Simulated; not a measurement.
# AlGaN2 (P3m1): further runs

One crystal, AlGaN2, is run at these levels: LDA, r2SCAN; tasks: band structure, single point, equation of state.

Program: an electronic-structure code. These are calculated values, not measurements. Logs are shortened: lines on timing, memory, paths and dates and some standing lists are left out, and cuts for length are marked.

## 1. The structure

The structure is trigonal, space group P3m1 (No. 156). Conventional cell: a = 3.145 Å, b = 3.145 Å, c = 5.097 Å, α = 90.00°, β = 90.00°, γ = 120.00°. Ga (site symmetry 3m) is surrounded by 4 N at 1.93 to 1.96 Å. Al (site symmetry 3m) has 4 N at 1.89 to 1.90 Å as nearest neighbours. Around N (site symmetry 3m) lie 1 Al at 1.89 Å and 3 Ga at 1.93 Å. N (site symmetry 3m) is surrounded by 3 Al at 1.90 Å and 1 Ga at 1.96 Å.

The cell comes from a database or a generator and needn't be the stable form of this composition.

## 2. Band structure, LDA

The input, input.yaml:

```yaml
crystal:
  lattice:
    - [3.1452826441, 0.0, 0.0]
    - [-1.572641322, 2.7238946718, 0.0]
    - [0.0, 0.0, 5.09689373]
  atoms:
    - { symbol: Ga, position: [0.6666666667, 0.3333333333, 0.49717421] }
    - { symbol: Al, position: [0.0, 0.0, 0.99926377] }
    - { symbol: "N", position: [0.0, 0.0, 0.62815839] }
    - { symbol: "N", position: [0.6666666667, 0.3333333333, 0.11180364] }
hamiltonian:
  xc: lda
  pseudopotentials: { kind: paw }
kpoints:
  mp_grid: { grid: [10, 10, 5] }
  band_path:
    path:
      - [[0.0, 0.0, 0.0], [0.5, 0.0, 0.0], [0.3333333333, 0.3333333333, 0.0], [0.0, 0.0, 0.0], [0.0, 0.0, 0.5], [0.5, 0.0, 0.5], [0.3333333333, 0.3333333333, 0.5], [0.0, 0.0, 0.5]]
      - [[0.5, 0.0, 0.5], [0.5, 0.0, 0.0]]
      - [[0.3333333333, 0.3333333333, 0.0], [0.3333333333, 0.3333333333, 0.5]]
    npoints: 14
scf:
  occupations: { method: fermi_dirac, width: 0.05 }
  n_extra_bands: 10
output:
  forces: true
  stress: true
  eigenvalues: true
  fatbands: true
```

Potentials or basis: built-in PAW.

Launch:

```console
> dft run input.yaml --threads 2 --pin off --max-ram 5632MiB --backend cpu --events-out ev --progress --plain --runs-dir out
```

The program printed:

```text
Warning: RAYON_NUM_THREADS=2 ignored (pool sized by the plan → 2); use --threads N
scf.n_extra_bands = 10 over 13 filled bands (N_el = 26.0): the run solves 23 bands
Engine: dft, aarch64-unknown-linux-gnu
Pseudopotentials: kind: paw
Pseudopotential: Ga, paw, valence charge 13, recommended cutoff 420 eV (normal), Ga.paw
Pseudopotential: Al, paw, valence charge 3, recommended cutoff 420 eV (normal), Al.paw
Pseudopotential: N, paw, valence charge 5, recommended cutoff 420 eV (normal), N.paw
Functional definition: SPW92
  exchange = slater_x
  correlation = pw_c
Crystal: 4 atoms, lattice volume = 43.667 Å³
Basis set: ecut = 420 eV, 845 PW (Γ)
Bands: 23, of which v1, the nominal top of the filled ones, is band 13 counted from 1 (12 counted from 0)
Symmetry: 6 space group operations
Space group: P3m1 (ITA 156), of the structure as read, at distance tolerance 3.5e-5 Å
k-points: 58 of 500 (time reversal used)
Non-local potential: Ga, projectors of the file, l = 0: 2, l = 1: 2, l = 2: 3, l = 3: 1
Non-local potential: Al, projectors of the file, l = 0: 2, l = 1: 2, l = 2: 1
Non-local potential: N, projectors of the file, l = 0: 2, l = 1: 2, l = 2: 1
PAW form: soft (Blöchl's): semilocal exchange-correlation on the pseudo side does not see the compensation charge
PAW frozen core: Ga, regenerated for the run's functional, and the local potential with it (the file was generated under x = pbe(κ = 0.804, μ = 0.2195149727645171), c = pbe(β = 0.06672455060314922))
PAW frozen core: Al, regenerated for the run's functional, and the local potential with it (the file was generated under x = pbe(κ = 0.804, μ = 0.2195149727645171), c = pbe(β = 0.06672455060314922))
PAW frozen core: N, regenerated for the run's functional, and the local potential with it (the file was generated under x = pbe(κ = 0.804, μ = 0.2195149727645171), c = pbe(β = 0.06672455060314922))
PAW one-centre angular grid: Ga, 590 points (default); XC on 64 Gauss nodes
PAW one-centre angular grid: Al, 110 points (default); XC on 64 Gauss nodes
PAW one-centre angular grid: N, 110 points (default); XC on 64 Gauss nodes
Initial density: superposition of atomic densities (neutral atoms: chi_scale 0, normalization atom), corrected by the library's trained network
Initial wavefunctions: pseudopotential atomic-orbital guess
Functional: x = slater, c = lda
SCF iter   1: F=—  HF=-4971.923126 eV  |F-HF|=—  |Δ(HF+E_count)|=         —  Δρ=1.18e-2  dr2=6.48e-2  ethr=1.77e-3  ⟨swp⟩=5.2  Hψ=6323  notcnv=0  defer=8
preconditioner: auto → none  [insulator: Δε(μ)=2.816 eV  Ē_g=18.918 eV  σ=0.050 eV  W_gap=1.00  n_scr=10 (ndim 8)  ℏωp=28.7 eV  f_vac=0.000  D(μ)=0.00/eV (n_scr^D=0)  ε∞_Penn≈3.3]
SCF iter   2: F=—  HF=-4971.906320 eV  |F-HF|=—  |Δ(HF+E_count)|=   1.68e-2  Δρ=4.23e-3  dr2=9.17e-3  ethr=2.49e-4  ⟨swp⟩=2.0  Hψ=2224  notcnv=0  defer=132
SCF iter   3: F=—  HF=-4971.903648 eV  |F-HF|=—  |Δ(HF+E_count)|=   2.67e-3  Δρ=9.31e-4  dr2=2.57e-4  ethr=3.53e-5  ⟨swp⟩=2.4  Hψ=1959  notcnv=0  defer=132
SCF iter   4: F=—  HF=-4971.903502 eV  |F-HF|=—  |Δ(HF+E_count)|=   1.45e-4  Δρ=3.04e-4  dr2=3.30e-5  ethr=9.87e-7  ⟨swp⟩=2.4  Hψ=1909  notcnv=0  defer=132
SCF iter   5: F=—  HF=-4971.903491 eV  |F-HF|=—  |Δ(HF+E_count)|=   1.11e-5  Δρ=4.83e-5  dr2=2.39e-6  ethr=1.27e-7  ⟨swp⟩=2.4  Hψ=1954  notcnv=0  defer=132
SCF iter   6: F=—  HF=-4971.903490 eV  |F-HF|=—  |Δ(HF+E_count)|=   7.14e-7  Δρ=2.10e-5  dr2=2.31e-7  ethr=9.21e-9  ⟨swp⟩=2.9  Hψ=1902  notcnv=0  defer=132
SCF iter   7: F=-4971.903490 eV  HF=-4971.903490 eV  |F-HF|=8.28e-9  |Δ(HF+E_count)|=   7.48e-8  Δρ=3.82e-6  dr2=9.82e-9  ethr=3.85e-10  ⟨swp⟩=7.8  Hψ=5577  notcnv=0
SCF 1 converged in 7 iterations: F = -4971.903490 eV  dr2 = 9.82e-9
NSCF: frozen V_eff on 129 k-points
SCF converged after 7 iterations
Free energy (F): -4971.903490 eV
Harris-Foulkes:  -4971.903490 eV  (|F-HF|=8.28e-9)
Internal energy: -4971.903490 eV  (E = F + TS)
E sigma→0 (E₀):  -4971.903490 eV
Fermi energy:    9.691246 eV
--- Per-component energies (eV) ---
  E_band       = -6.885544
  E_kinetic    = 405.447449
  E_local      = -2562.307523  (includes V_loc(G=0)·N_el)
  E_nonlocal   = 535.043489
  E_hartree    = 1161.127203
  E_xc         = -228.286800
  E_vxc        = -241.622033  (∫ρ·V_xc dr)
  E_paw        = -2597.055134  (= ΣΔE_a)
  E_vpaw       = -465.698616  (= ΣTr[D̂ρ^β])
  E_aug_tail   = 0.000123  (compensation charges beyond the density's cutoff)
  E_ewald      = -1687.816583
  E_core_change = 1.944285  (= ΣΔE_core)
  E_smearing   = -0.000000  (= −TS)
  E_closure    = -0.000000  (closes the sum)
  Σ components = -4971.903490   (vs F -4971.903490, Δ=0.00e0)
--- Forces (eV/Å), atoms counted from 1 ---
  atom   1  Ga     0.00000000    -0.00000000     0.01277656
  atom   2  Al     0.00000000     0.00000000     0.02488637
  atom   3  N     -0.00000000     0.00000000    -0.17767063
  atom   4  N      0.00000000     0.00000000     0.13997864
  max |Σ_I F_I| component: 2.91e-5 eV/Å
--- Stress (GPa, compression-positive) ---
       -5.065836       0.000000      -0.000000
        0.000000      -5.065836      -0.000000
        0.000000      -0.000000      -4.846868
  P = ⅓ Tr σ = -4.9928 GPa (-49.928 kbar)
--- Band table (eV; the first three rows and the last of 58) ---
  k-point 0: bands = ["-7.3172", "-6.1097", "-5.0901", "-5.0901", "-4.8211", "-4.8211", "-3.8886", "1.5553", "7.1067", "7.1067", "8.0864", "8.2054", "8.2054", "11.0967", "13.6722", "17.7780", "18.5832", "18.5832", "19.9120", "20.2925", "20.2925", "22.7676", "23.0730"]
  k-point 1: bands = ["-7.1949", "-6.1470", "-5.0902", "-5.0902", "-4.8215", "-4.8215", "-4.1886", "2.1628", "7.1665", "7.1665", "7.2006", "8.1412", "8.1412", "11.8154", "13.7641", "17.5303", "18.5566", "18.5566", "19.0032", "19.9719", "19.9719", "23.4206", "23.5539"]
  k-point 2: bands = ["-6.9183", "-6.2717", "-5.0903", "-5.0903", "-4.8223", "-4.8223", "-4.6346", "3.5255", "5.6153", "7.2845", "7.2845", "8.0150", "8.0150", "12.8536", "13.8518", "17.0958", "17.8833", "18.6059", "18.6059", "19.4262", "19.4262", "24.4689", "24.7963"]
  k-point 57: bands = ["-6.3037", "-5.4608", "-4.9932", "-4.9038", "-4.8409", "-4.0191", "-3.0374", "2.0986", "3.1665", "3.9760", "4.6778", "6.6862", "6.9985", "14.3784", "14.9179", "15.5860", "16.1981", "17.8806", "19.1684", "20.8585", "22.3794", "22.9406", "23.6542"]
```

Wall time 8.7 s (2 threads of Arm Neoverse V1, shared host); peak memory 0.36 GiB.

What came out:

| Item | Value |
| --- | --- |
| Free energy | -4971.9035 eV |
| Pressure | -5.0 GPa |
| Largest force | 0.178 eV/Å |
| Band gap on the k mesh | 2.89 eV, direct |
| Band gap along the path | 2.89 eV, direct |

Forces in eV/Å, atoms in the order of the input:
```
Ga   0.000  0.000  0.013
Al   0.000  0.000  0.025
N    0.000  0.000 -0.178
N    0.000  0.000  0.140
```

Levels at the corners of the path, in eV from the valence-band top:
| point | band 11 | band 12 | band 13 | band 14 | band 15 | band 16 |
| --- | --- | --- | --- | --- | --- | --- |
| Γ | -0.12 | 0.00 | 0.00 | 2.89 | 5.47 | 9.57 |
| M | -2.46 | -2.11 | -0.86 | 5.11 | 5.76 | 6.69 |
| K | -2.92 | -2.67 | -2.63 | 4.87 | 8.12 | 8.20 |
| Γ | -0.12 | 0.00 | 0.00 | 2.89 | 5.47 | 9.57 |
| A | -0.90 | -0.22 | -0.22 | 4.86 | 5.63 | 8.81 |
| L | -1.84 | -1.64 | -1.43 | 4.44 | 4.99 | 7.63 |
| H | -3.97 | -1.30 | -1.11 | 6.45 | 6.84 | 7.16 |
| A | -0.90 | -0.22 | -0.22 | 4.86 | 5.63 | 8.81 |
| L | -1.84 | -1.64 | -1.43 | 4.44 | 4.99 | 7.63 |
| M | -2.46 | -2.11 | -0.86 | 5.11 | 5.76 | 6.69 |
| K | -2.92 | -2.67 | -2.63 | 4.87 | 8.12 | 8.20 |
| H | -3.97 | -1.30 | -1.11 | 6.45 | 6.84 | 7.16 |

Caveat: the pressure holds a Pulay correction of +0.7 GPa for the finite cutoff; the PAW data sets come from PBE, with cores solved anew for the run's functional, which leaves a small shift of forces and pressure.

## 3. Single point, LDA, 10.26 Å³/atom (volume scaled by 0.94)

The input, input.yaml:

```yaml
crystal:
  lattice:
    - [3.0810751861, 0.0, 0.0]
    - [-1.540537593, 2.6682893821, 0.0]
    - [0.0, 0.0, 4.9928462955]
  atoms:
    - { symbol: Ga, position: [0.6666666667, 0.3333333333, 0.49717421] }
    - { symbol: Al, position: [0.0, 0.0, 0.99926377] }
    - { symbol: "N", position: [0.0, 0.0, 0.62815839] }
    - { symbol: "N", position: [0.6666666667, 0.3333333333, 0.11180364] }
hamiltonian:
  xc: lda
  pseudopotentials: { kind: paw }
kpoints:
  mp_grid: { grid: [10, 10, 5] }
scf:
  occupations: { method: fermi_dirac, width: 0.05 }
output:
  forces: true
  stress: true
  eigenvalues: true
```

Potentials or basis: built-in PAW.

Launch:

```console
> dft run input.yaml --threads 2 --pin off --max-ram 5632MiB --backend cpu --events-out ev --progress --plain --runs-dir out
```

It took 2.4 s on 2 threads of Arm Neoverse V1, shared host; peak memory 0.34 GiB.

Results (log left out):

* Free energy: -4971.8833 eV
* Pressure: 8.2 GPa
* Largest force: 0.172 eV/Å
* Band gap on the k mesh: 3.35 eV, direct

Caveat: odd divisions of the mesh miss points on the zone boundary, where band edges often lie, so the gap on the mesh can be too wide; the pressure holds a Pulay correction of +0.7 GPa for the finite cutoff; the PAW data sets come from PBE, with cores solved anew for the run's functional, which leaves a small shift of forces and pressure.

(Continued in part 2 of 2.)
